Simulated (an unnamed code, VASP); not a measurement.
Two plane-wave programs on TiCo3

```xyz
4
Lattice="3.6047 0.0000 0.0000 0.0000 3.6047 0.0000 0.0000 0.0000 3.6047" Properties=species:S:1:pos:R:3 pbc="T T T"
Ti    0.0000    0.0000    0.0000
Co    0.0000    1.8023    1.8023
Co    1.8023    0.0000    1.8023
Co    1.8023    1.8023    0.0000
```

Alike in both runs: functional PBE; k mesh 12 × 12 × 12; occupations gaussian, width 0.1 eV; collinear spin.

The unnamed code relaxed the structure, and its values are those at the end. VASP's run is a single point on that final structure, the one shown.

|  | VASP | unnamed code |
| --- | --- | --- |
| version | VASP 6.6.1 | unnamed code |
| potentials or method | VASP PAW PBE potentials, release 64 (Ti_sv, Co) | scalar-relativistic, plane waves, PAW |
| plane-wave cutoff (eV) | 520 | 420 |
| valence electrons in the cell | 39 | 63 |

VASP gave:

| Quantity | Value |
| --- | --- |
| gap on the k mesh at the Fermi level (eV) | none |
| pressure (GPa) | -5.5 |
| net moment per atom (μB) | 0.00 |
| size of the moment on the site where the two differ most (μB) | 0.00 |

Question: Estimate the unnamed code's values.

Answer: gap on the k mesh at the Fermi level (eV): none; pressure (GPa): 0.0; net moment per atom (μB): 0.67; size of the moment on the site where the two differ most (μB): 1.11.

The net moments differ so much that the two runs ended in different magnetic states, which moves the other rows too. Site moments also hang on the region over which each program counts them. A gap of «none» marks a metal or a gap that the smearing closes. The two sets of potentials don't hold the same shells in valence.
